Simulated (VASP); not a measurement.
# C (Fd-3m) in VASP: a series of runs

Runs on C. Level: LDA. Tasks: single point.

Everything below comes from runs of VASP 6.6.1. Logs are shortened: lines on timing, memory, paths and dates and some standing lists are left out, and cuts for length are marked.

## 1. The undisturbed crystal

Symmetry: Fd-3m, No. 227, cubic system. The conventional cell has a = 3.567 Å, b = 3.567 Å, c = 3.567 Å, α = 90.00°, β = 90.00°, γ = 90.00°. C (site symmetry -43m) is surrounded by 4 C at 1.54 Å.

This isn't the form of C at room conditions, which is graphite.

## 2. Single point, LDA (grid = ENCUT=400 dk=0.35 cell=2x2x1 ISMEAR=0 SIGMA=0.05 LREAL=Auto EDIFF=1e-06)

INCAR reads:

```
PREC = Accurate ; ENCUT = 400
EDIFF = 1E-6 ; ISMEAR = 0
SIGMA = 0.05 ; LREAL = Auto
LASPH = True ; NELM = 120
ALGO = Fast ; ISIF = 2
LWAVE = False ; LCHARG = False
GGA = CA ; NBANDS = 24
```

KPOINTS reads:

```
Automatic mesh
0
Gamma
  9 9 9
```

POSCAR reads:

```
SiC7
1.0
    0.0000000000      3.5667400000      3.5667400000
    3.5667400000      0.0000000000      3.5667400000
    1.7833700000      1.7833700000      0.0000000000
Si C
1 7
Direct
    0.3750000000      0.3750000000      0.7500000000
    0.3750000000      0.8750000000      0.7500000000
    0.8750000000      0.3750000000      0.7500000000
    0.8750000000      0.8750000000      0.7500000000
    0.2500000000      0.2500000000      0.5000000000
    0.2500000000      0.7500000000      0.5000000000
    0.7500000000      0.2500000000      0.5000000000
    0.7500000000      0.7500000000      0.5000000000
```

Potentials or basis: VASP PAW LDA potentials, release 64 (Si, C).

Run with:

```bash
$ cat potpaw_LDA.64/Si/POTCAR potpaw_LDA.64/C/POTCAR > POTCAR
$ mpirun -np 1 vasp_std > vasp.out
```

OUTCAR:

```text
PREC = Accurate
   ENCUT = 400
   EDIFF = 1E-6
   ISMEAR = 0
   LREAL = Auto
   LASPH = True
   NELM = 120
   ISIF = 2
   GGA = CA

 Found    125 irreducible k-points:

 Following reciprocal coordinates:
            Coordinates               Weight
  0.000000  0.000000  0.000000      1.000000
  0.111111  0.000000  0.000000      4.000000
  0.222222  0.000000  0.000000      4.000000
  0.333333  0.000000  0.000000      4.000000
  0.444444  0.000000  0.000000      4.000000
  0.111111  0.111111  0.000000      2.000000
   k-points           NKPTS =    125   k-points in BZ     NKDIM =    125   number of bands    NBANDS=     24
   number of dos      NEDOS =    301   number of ions     NIONS =      8
   total plane-waves  NPLWV =  20736
   dimension x,y,z NGX =    36 NGY =   36 NGZ =   16
   dimension x,y,z NGXF=    72 NGYF=   72 NGZF=   32
   ions per type =               1   7
   NGX,Y,Z   is equivalent  to a cutoff of  11.86, 11.86, 10.55 a.u.
   NGXF,Y,Z  is equivalent  to a cutoff of  23.73, 23.73, 21.09 a.u.
 SYSTEM =  unknown system
   PREC   = accura    normal or accurate (medium, high low for compatibility)
   ISTART =      0    job   : 0-new  1-cont  2-samecut
   ICHARG =      2    charge: 1-file 2-atom 10-const
   ISPIN  =      1    spin polarized calculation?
   LNONCOLLINEAR =      F non collinear calculations
   LSORBIT =      F    spin-orbit coupling
   LASPH  =      T    aspherical Exc in radial PAW
   ENCUT  =  400.0 eV  29.40 Ry    5.42 a.u.   8.23  8.23  4.11*2*pi/ulx,y,z
   NELM   =    120;   NELMIN=  2; NELMDL= -5     # of ELM steps
   EDIFF  = 0.1E-05   stopping-criterion for ELM
   LREAL  =      T    real-space projection
   EDIFFG = 0.1E-04   stopping-criterion for IOM
   NSW    =      0    number of steps for IOM
   IBRION =     -1    ionic relax: 0-MD 1-quasi-New 2-CG
   NFREE  =      0    steps in history (QN), initial steepest desc. (CG)
   ISIF   =      2    stress and relaxation
   ISYM   =      2    0-nonsym 1-usesym 2-fastsym
   POTIM  = 0.5000    time-step for ionic-motion
   TEBEG  =    0.0;   TEEND  =   0.0 temperature during run
   PSTRESS=    0.0 pullay stress
   NELECT =      32.0000    total number of electrons
   NUPDOWN=      -1.0000    fix difference up-down
   EMIN   =  10.00;   EMAX   =-10.00  energy-range for DOS
   EFERMI =   0.00;   METHOD = LEGACY
   ISMEAR =     0;   SIGMA  =   0.05  broadening in eV -4-tet -1-fermi 0-gaus
   EFERMI_NEDOS =   21; number of points for ismear=-14 and -15
   IALGO  =     68    algorithm
   IMIX   =      4    mixing-type and parameters
     AMIX     =   0.40;   BMIX     =  1.00
     AMIX_MAG =   1.60;   BMIX_MAG =  1.00
  volume/ion in A,a.u.               =       5.67        38.28
  Fermi-wavevector in a.u.,A,eV,Ry     =   1.457203  2.753714 28.891161  2.123440
  Thomas-Fermi vector in A             =   2.574032
   LORBIT       =      0    0 simple, 1 ext, 2 COOP (PROOUT), +10 PAW based schemes
   GGA     = CA    functional components
   LHFCALC =     F    Hartree Fock is set to
   AEXX    =    0.0000 exact exchange contribution
   IVDW    =     0    specifies the selected vdW correction
   LEPSILON=     F    determine dielectric tensor
   LRPA    =     F    only Hartree local field effects (RPA)
 non-spin polarized calculation
 RMM-DIIS sequential band-by-band and
 Gauss-broadening in eV      SIGMA  =   0.05
  energy-cutoff  :      400.00
  volume of cell :       45.37
 maximum number of plane-waves:       849
 NGX is ok and might be reduce to    36
   NGX = 17   NGY = 17   NGZ =  9

 number of electron      32.0000001 magnetization

 Free energy of the ion-electron system (eV)
  ---------------------------------------------------
  ext. energy  EPLUGINS =         0.00000000
  ---------------------------------------------------
  free energy    TOTEN  =       -69.01554069 eV

  energy without entropy =      -69.01554069  energy(sigma->0) =      -69.01554069

 E-fermi :  12.2662     XC(G=0): -13.7155

 val. band max:       12.0023668623   @ k =   0.0000   0.0000   0.0000
 cond. band min:      14.6446291224   @ k =  -0.1111   0.0000   0.4444
 fundamental gap:      2.6422622601
 Fermi energy:        12.2662114980

 k-point     1 :       0.0000    0.0000    0.0000
  band No.  band energies     occupation
      1      -9.7757      2.00000
      2      -4.1311      2.00000
      3      -3.3978      2.00000
      4      -1.9863      2.00000
      5      -1.8309      2.00000
      6      -1.0356      2.00000
      7       0.0091      2.00000
      8       5.4545      2.00000
      9       5.5313      2.00000
     10       8.6157      2.00000
     11       8.9596      2.00000
     12       9.1670      2.00000
     13       9.6135      2.00000
     14      11.4638      2.00000
     15      11.8711      2.00000
     16      12.0024      2.00000
     17      15.5731      0.00000
     18      15.9218      0.00000
     19      17.4858      0.00000
     20      17.4892      0.00000
     21      17.5601      0.00000
     22      18.9312      0.00000
     23      19.6619      0.00000
     24      20.3205      0.00000

 k-point     2 :       0.1111    0.0000    0.0000
  band No.  band energies     occupation
      1      -9.6897      2.00000
      2      -4.6171      2.00000
      3      -3.6918      2.00000
      4      -1.9048      2.00000
      5      -1.4678      2.00000
      6      -0.8781      2.00000
      7       0.5878      2.00000
      8       5.2273      2.00000
      9       5.5225      2.00000
     10       8.5420      2.00000
     11       8.7229      2.00000
     12       9.1361      2.00000
     13       9.5554      2.00000
     14      11.1544      2.00000
     15      11.5927      2.00000
     16      11.9086      2.00000
     17      15.7027      0.00000
     18      16.2525      0.00000
     19      17.6442      0.00000
     20      17.7194      0.00000
     21      17.7625      0.00000
     22      19.0823      0.00000
     23      19.7806      0.00000
     24      20.0516      0.00000

 k-point     3 :       0.2222    0.0000    0.0000
  band No.  band energies     occupation
      1      -9.4327      2.00000
      2      -5.6565      2.00000
      3      -3.8457      2.00000
      4      -2.3786      2.00000
      5      -1.0228      2.00000
      6       0.4780      2.00000
      7       1.5973      2.00000
      8       4.5188      2.00000
      9       5.7239      2.00000
     10       7.9201      2.00000
     11       8.2751      2.00000
     12       9.2234      2.00000
     13       9.4815      2.00000
     14       9.9628      2.00000
     15      11.2908      2.00000
     16      11.6749      2.00000
     17      15.9337      0.00000
     18      17.2946      0.00000
     19      18.0191      0.00000
     20      18.1055      0.00000
     21      18.2755      0.00000
     22      19.4590      0.00000
     23      19.4606      0.00000
     24      20.1457      0.00000

 k-point     4 :       0.3333    0.0000    0.0000
  band No.  band energies     occupation
      1      -9.0102      2.00000
      2      -6.6829      2.00000
      3      -3.8858      2.00000
      4      -2.8758      2.00000
      5      -0.2954      2.00000
      6       1.7411      2.00000
      7       2.6377      2.00000
      8       4.0408      2.00000
      9       6.0356      2.00000
     10       6.7671      2.00000
     11       7.8320      2.00000
     12       8.3806      2.00000
     13       9.3743      2.00000
     14       9.4919      2.00000
     15      10.9828      2.00000
     16      11.4132      2.00000
     17      16.3012      0.00000
     18      18.0509      0.00000
     19      18.4683      0.00000
     20      18.5270      0.00000
     21      18.7318      0.00000
     22      19.4299      0.00000
     23      19.8727      0.00000
     24      20.4329      0.00000

 k-point     5 :       0.4444    0.0000    0.0000
  band No.  band energies     occupation
      1      -8.4546      2.00000
      2      -7.5514      2.00000
      3      -3.8545      2.00000
      4      -3.1919      2.00000
      5       0.5336      2.00000
      6       1.5952      2.00000
      7       3.9656      2.00000
      8       4.7546      2.00000
      9       5.4256      2.00000
     10       6.3689      2.00000
     11       6.8180      2.00000
     12       7.3960      2.00000
     13       9.5034      2.00000
     14       9.5325      2.00000
     15      10.7504      2.00000
     16      11.2340      2.00000
     17      16.7882      0.00000
     18      17.5328      0.00000
     19      18.7851      0.00000
     20      18.8045      0.00000
     21      18.9930      0.00000
     22      20.1065      0.00000
     23      20.1275      0.00000
     24      20.4354      0.00000

 k-point     6 :       0.1111    0.1111    0.0000
  band No.  band energies     occupation
      1      -9.6606      2.00000
      2      -4.4123      2.00000
      3      -3.8226      2.00000
      4      -2.4777      2.00000
      5      -1.5051      2.00000
      6      -0.9799      2.00000
      7       1.3382      2.00000
      8       5.5543      2.00000
      9       5.6201      2.00000
     10       8.5496      2.00000
     11       8.5811      2.00000
     12       8.7930      2.00000
     13       9.5197      2.00000
     14      11.2716      2.00000
     15      11.4702      2.00000
     16      11.7043      2.00000
     17      15.3059      0.00000
     18      16.4143      0.00000
     19      17.3918      0.00000
     20      17.9456      0.00000
     21      17.9940      0.00000
     22      19.1258      0.00000
     23      19.9268      0.00000
     24      20.0527      0.00000

 [... further k-points ...]

------------------------ aborting loop because EDIFF is reached ----------------------------------------

  FORCE on cell =-STRESS in cart. coord.  units (eV):
  Direction    XX          YY          ZZ          XY          YZ          ZX
  --------------------------------------------------------------------------------------
  -------------------------------------------------------------------------------------
  Total       27.8349675     27.8349675     27.0300156     -0.5377858      0.0000000     -0.0000000
  in kB      982.8493245    982.8493245    954.4265709    -18.9891499      0.0000000     -0.0000000
  external PRESSURE =     973.3750733 kB  Pullay stress =       0.0000000 kB

 VOLUME and BASIS-vectors are now :
 -----------------------------------------------------------------------------
  energy-cutoff  :      400.00
  volume of cell :       45.37
      direct lattice vectors                 reciprocal lattice vectors
     0.000000000  3.566740000  3.566740000    -0.140184034  0.140184034  0.140184034
     3.566740000  0.000000000  3.566740000     0.140184034 -0.140184034  0.140184034
     1.783370000  1.783370000  0.000000000     0.280368067  0.280368067 -0.280368067

 POSITION                                       TOTAL-FORCE (eV/Angst)
 -----------------------------------------------------------------------------------
      2.67505      2.67505      2.67505        -0.000000      0.000000     -1.454135
      4.45843      2.67505      4.45843         0.293154     -0.293154      0.147387
      2.67505      4.45843      4.45843        -0.293154      0.293154      0.147387
      4.45843      4.45843      6.24179        -0.000000      0.000000      0.307920
      1.78337      1.78337      1.78337        -0.000000      0.000000    -13.267552
      3.56674      1.78337      3.56674         7.033243     -7.033243      7.091680
      1.78337      3.56674      3.56674        -7.033243      7.033243      7.091680
      3.56674      3.56674      5.35011        -0.000000     -0.000000     -0.064366
 -----------------------------------------------------------------------------------
    total drift:                                0.000006      0.000006     -0.000279

  FREE ENERGIE OF THE ION-ELECTRON SYSTEM (eV)
  ---------------------------------------------------
  free  energy   TOTEN  =       -69.0155406894 eV

  energy  without entropy=      -69.0155406894  energy(sigma->0) =      -69.01554069
```

Wall time 4.5 min (1 thread of Intel Xeon Platinum 8259CL at 2.50GHz (Skylake/Cascade Lake), shared host); peak memory 0.17 GiB.

The run converged, but some of its settings lie outside the range that counts as converged, so its numbers aren't taken as properties of the crystal.

Results:

```
Free energy            : -69.0155 eV
Largest force          : 13.268 eV/Å
Band gap on the k mesh : 2.64 eV, indirect (least direct gap 3.57 eV)
```

Caveat: the cutoff is under 1.25 times the usual one of these potentials, so pressure, stress and relaxed cells hold a basis-set (Pulay) error; the pressure on the cell as given is tens of GPa.

## 3. Single point, LDA (grid = ENCUT=650 dk=0.45 cell=2x2x1 ISMEAR=0 SIGMA=0.05 LREAL=Auto EDIFF=1e-06)

Edit INCAR of step 2 so:

```diff
@@ -1,2 +1,2 @@
-PREC = Accurate ; ENCUT = 400
+PREC = Accurate ; ENCUT = 650
 EDIFF = 1E-6 ; ISMEAR = 0
```

KPOINTS reads:

```
Automatic mesh
0
Gamma
  7 7 7
```

POSCAR is that of step 2.

Potentials or basis: VASP PAW LDA potentials, release 64 (Si, C).

Run with:

```bash
$ cat potpaw_LDA.64/Si/POTCAR potpaw_LDA.64/C/POTCAR > POTCAR
$ mpirun -np 1 vasp_std > vasp.out
```

Run time: 2.9 min. Hardware: 1 thread of Intel Xeon Platinum 8259CL at 2.50GHz (Skylake/Cascade Lake), shared host; peak memory 0.2 GiB.

The run converged, but some of its settings lie outside the range that counts as converged, so its numbers aren't taken as properties of the crystal.

Results:

```
Free energy            : -69.0150 eV
Pressure               : 99.8 GPa
Largest force          : 13.258 eV/Å
Band gap on the k mesh : 2.66 eV, indirect (least direct gap 3.58 eV)
```

Caveat: the k mesh is coarse (spacing up to 0.44 Å⁻¹), so the values aren't converged; the pressure on the cell as given is tens of GPa.

## 4. Single point, LDA (grid = ENCUT=400 dk=0.35 cell=3x3x2 ISMEAR=0 SIGMA=0.05 LREAL=Auto EDIFF=1e-06)

INCAR reads:

```
PREC = Accurate
ENCUT = 400
EDIFF = 1E-6
ISMEAR = 0
SIGMA = 0.05
LREAL = Auto
LASPH = T
NELM = 120
ALGO = Fast
ISIF = 2
LWAVE = F
LCHARG = F
GGA = CA
NBANDS = 81
NCORE = 1
KPAR = 2
```

KPOINTS reads:

```
Automatic mesh
0
Gamma
  3 3 5
```

POSCAR reads:

```
C
1.0
    0.0000000000      5.3501100000      5.3501100000
    5.3501100000      0.0000000000      5.3501100000
    3.5667400000      3.5667400000      0.0000000000
C
35
Direct
    0.2500000000      0.2500000000      0.8750000000
    0.2500000000      0.5833333333      0.3750000000
    0.2500000000      0.5833333333      0.8750000000
    0.2500000000      0.9166666667      0.3750000000
    0.2500000000      0.9166666667      0.8750000000
    0.5833333333      0.2500000000      0.3750000000
    0.5833333333      0.2500000000      0.8750000000
    0.5833333333      0.5833333333      0.3750000000
    0.5833333333      0.5833333333      0.8750000000
    0.5833333333      0.9166666667      0.3750000000
    0.5833333333      0.9166666667      0.8750000000
    0.9166666667      0.2500000000      0.3750000000
    0.9166666667      0.2500000000      0.8750000000
    0.9166666667      0.5833333333      0.3750000000
    0.9166666667      0.5833333333      0.8750000000
    0.9166666667      0.9166666667      0.3750000000
    0.9166666667      0.9166666667      0.8750000000
    0.1666666667      0.1666666667      0.2500000000
    0.1666666667      0.1666666667      0.7500000000
    0.1666666667      0.5000000000      0.2500000000
    0.1666666667      0.5000000000      0.7500000000
    0.1666666667      0.8333333333      0.2500000000
    0.1666666667      0.8333333333      0.7500000000
    0.5000000000      0.1666666667      0.2500000000
    0.5000000000      0.1666666667      0.7500000000
    0.5000000000      0.5000000000      0.2500000000
    0.5000000000      0.5000000000      0.7500000000
    0.5000000000      0.8333333333      0.2500000000
    0.5000000000      0.8333333333      0.7500000000
    0.8333333333      0.1666666667      0.2500000000
    0.8333333333      0.1666666667      0.7500000000
    0.8333333333      0.5000000000      0.2500000000
    0.8333333333      0.5000000000      0.7500000000
    0.8333333333      0.8333333333      0.2500000000
    0.8333333333      0.8333333333      0.7500000000
```

Potentials or basis: VASP PAW LDA potentials, release 64 (C).

Run with:

```bash
$ cat potpaw_LDA.64/C/POTCAR > POTCAR
$ mpirun -np 4 vasp_std > vasp.out
```

Run time: 2.6 min. Hardware: 4 MPI ranks of Intel Xeon Platinum 8488C (Sapphire Rapids), shared host; peak memory 0.23 GiB.

These settings aren't checked as converged: the numbers below hold their error.

What came out:

```
Free energy            : -347.1320 eV
Largest force          : 3.147 eV/Å
Band gap on the k mesh : none (metal or under the smearing width)
```

Caveat: the cutoff is under 1.25 times the usual one of these potentials, so pressure, stress and relaxed cells hold a basis-set (Pulay) error.

## 5. For comparison

An earlier run on the cell as given: functional PBE; potentials or basis VASP PAW PBE potentials, release 64 (C); cutoff 520 eV; k mesh 13 × 13 × 13; occupations fermi-dirac, width 0.05 eV; no spin polarisation.

- Pressure: 2.5 GPa
- Band gap on the k mesh: 4.14 eV, indirect (least direct gap 5.59 eV)
